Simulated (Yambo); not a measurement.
A run of Yambo 5.3.0:

The input optics10.in:

```
optics
chi
Chimod= "IP"
% BndsRnXd
 1 | 35 |
%
% LongDrXd
 1 | 0 | 0 |
%
% QpntsRXd
 1 | 1 |
%
% EnRngeXd
 0 | 15 | eV
%
% DmRngeXd
 0.1 | 0.1 | eV
%
ETStpsXd= 300
```

File scf.in:

```
&CONTROL
  calculation = 'scf'
  prefix = 'pwscf'
  outdir = './tmp'
  pseudo_dir = './pseudo'
/
&SYSTEM
  ibrav = 0
  nat = 1
  ntyp = 1
  ecutwfc = 92
  nbnd = 16
  occupations = 'smearing'
  smearing = 'fd'
  degauss = 0.00367493
  force_symmorphic = .true.
/
&ELECTRONS
  conv_thr = 2d-10
  electron_maxstep = 120
  mixing_beta = 0.5
/
ATOMIC_SPECIES
Cu    63.5460 Cu.upf
CELL_PARAMETERS angstrom
   0.0000000000    1.8075000000    1.8075000000
   1.8075000000    0.0000000000    1.8075000000
   1.8075000000    1.8075000000    0.0000000000
ATOMIC_POSITIONS angstrom
Cu     0.0000000000    0.0000000000    0.0000000000
K_POINTS automatic
12 12 12 0 0 0
```

Contents of nscf.in:

```
&CONTROL
  calculation = 'nscf'
  prefix = 'pwscf'
  outdir = './tmp'
  pseudo_dir = './pseudo'
/
&SYSTEM
  ibrav = 0
  nat = 1
  ntyp = 1
  ecutwfc = 92
  nbnd = 130
  occupations = 'smearing'
  smearing = 'fd'
  degauss = 0.00367493
  force_symmorphic = .true.
/
&ELECTRONS
  conv_thr = 1d-08
  diago_full_acc = .true.
  diago_thr_init = 1d-06
/
ATOMIC_SPECIES
Cu    63.5460 Cu.upf
CELL_PARAMETERS angstrom
   0.0000000000    1.8075000000    1.8075000000
   1.8075000000    0.0000000000    1.8075000000
   1.8075000000    1.8075000000    0.0000000000
ATOMIC_POSITIONS angstrom
Cu     0.0000000000    0.0000000000    0.0000000000
K_POINTS automatic
6 6 6 0 0 0
```

Potentials or basis: PseudoDojo 0.4.1 SR PBEsol standard.

Run with:

```sh
$ OMP_NUM_THREADS=1 pw.x -in scf.in > scf.out
$ OMP_NUM_THREADS=1 pw.x -in nscf.in > nscf.out
$ cd tmp/pwscf.save; p2y; mv SAVE ../..; cd ../..
$ OMP_NUM_THREADS=1 yambo
$ OMP_NUM_THREADS=1 yambo -F optics10.in -J optics10 -C optics10_out
```

Hardware: 1 thread of Arm Neoverse V2, on a shared host.

Q: Estimate the wall time of this run.

A: It took 34 s on 1 thread of Arm Neoverse V2, on a shared host.
